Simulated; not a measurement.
# PbF2 with an F vacancy: field gradients at two levels of theory

Cell: a supercell of PbF2 (space group Pnma) built from a Materials Project structure (computed, not necessarily an observed phase), with the ions relaxed around the defect (PBE).

Space group Cm (No. 8); a = 12.8162, b = 7.7593, c = 9.9899 Å, β = 129.90°.

| site | Wyckoff | site symmetry | x | y | z |
| --- | --- | --- | --- | --- | --- |
| Pb1 | 2a | m | 0.0423 | 0.5000 | 0.0967 |
| Pb2 | 2a | m | 0.5731 | 0.5000 | 0.1367 |
| Pb3 | 4b | 1 | 0.6928 | 0.2577 | 0.8955 |
| Pb5 | 2a | m | 0.4533 | 0.0000 | 0.3953 |
| Pb6 | 2a | m | 0.4442 | 0.5000 | 0.3929 |
| Pb7 | 4b | 1 | 0.8082 | 0.2542 | 0.6011 |
| F9 | 2a | m | 0.8040 | 0.5000 | 0.8426 |
| F10 | 4b | 1 | 0.4371 | 0.2605 | 0.1536 |
| F12 | 2a | m | 0.9653 | 0.5000 | 0.6539 |
| F13 | 2a | m | 0.4773 | 0.5000 | 0.6651 |
| F14 | 4b | 1 | 0.7761 | 0.2708 | 0.3343 |
| F16 | 4b | 1 | 0.5931 | 0.2458 | 0.5707 |
| F18 | 2a | m | 0.6705 | 0.0000 | 0.4320 |
| F19 | 2a | m | 0.6595 | 0.5000 | 0.4380 |
| F20 | 4b | 1 | 0.0156 | 0.2388 | 0.9301 |
| F22 | 2a | m | 0.2297 | 0.0000 | 0.0650 |
| F23 | 2a | m | 0.2235 | 0.5000 | 0.0647 |

One atom of each set is listed; the run and its k-mesh use a cell of 23 atoms with edges of 8.59, 9.99, 7.49 Å.

First run. The numbers come from a DFT calculation (PBE, plane waves and PAW, scalar-relativistic, 420 eV cutoff, Γ-centred 3×3×3 k-points, Fermi–Dirac smearing 0.01 eV, cell charge +1).

```tsv
site	V_zz (10²¹ V/m²)	η
Pb1	-5.44	0.12
Pb2	12.11	0.50
Pb3	6.91	0.48
Pb5	3.18	0.37
Pb6	-7.77	0.33
Pb7	5.82	0.88
F9	1.53	0.33
F12	-1.36	0.40
F13	-0.69	0.38
F14	-1.56	0.77
F16	-2.11	0.61
F18	-1.77	0.50
F20	1.26	0.49
F23	-1.69	0.69
```

Second run. The same atoms and settings, except that the functional is r2SCAN and the cutoff is 500 eV.

Q: What does the second run give?

A: 

```tsv
site	V_zz	η	change of V_zz
Pb1	-5.47	0.11	-0.03
Pb2	11.47	0.51	-0.64
Pb3	6.71	0.61	-0.20
Pb5	3.18	0.42	0.00
Pb6	-7.64	0.31	+0.13
Pb7	5.75	0.95	-0.07
F9	1.48	0.20	-0.05
F12	-1.23	0.49	+0.13
F13	-0.71	0.52	-0.02
F14	-1.49	0.78	+0.07
F16	-2.06	0.55	+0.05
F18	-1.65	0.41	+0.12
F20	1.20	0.53	-0.06
F23	-1.61	0.58	+0.08
```

The largest change of V_zz is on Pb2, from 12.11 to 11.47. In per cent, |V_zz| changes by -5 to +1 on Pb, -9 to +3 on F (all sites that start above 0.5). The table leaves out 3 of the 17 sites, with |V_zz| up to 3.46; their tensors move by 0.10 at most along any direction. The statements above cover all sites.

The defect repeats with the cell of 23 atoms, so it feels its images: sites between two images don't show the values beside a lone defect, and zeros or small values of η there can come from the images' arrangement. F and Pb carry a gradient in the pure host already, so the values there aren't the defect's effect alone. A uniform background compensates the cell's charge. Spin–orbit coupling is left out, which by the program's warning shifts gradients at and beside heavy atoms such as Pb by some per cent, and by up to a factor of two.

Of two timed runs behind this (inputs of 23 atoms), the shorter took 2.4 min of wall time and the longer 3.2 min, on one thread of Intel Xeon Platinum 8488C (Sapphire Rapids). Launch command: `dft run input.yaml --threads 1 --pin off --max-ram 3072MiB --backend cpu --events-out ev --progress --plain --runs-dir out`. The machines were shared, and the program was a development build.
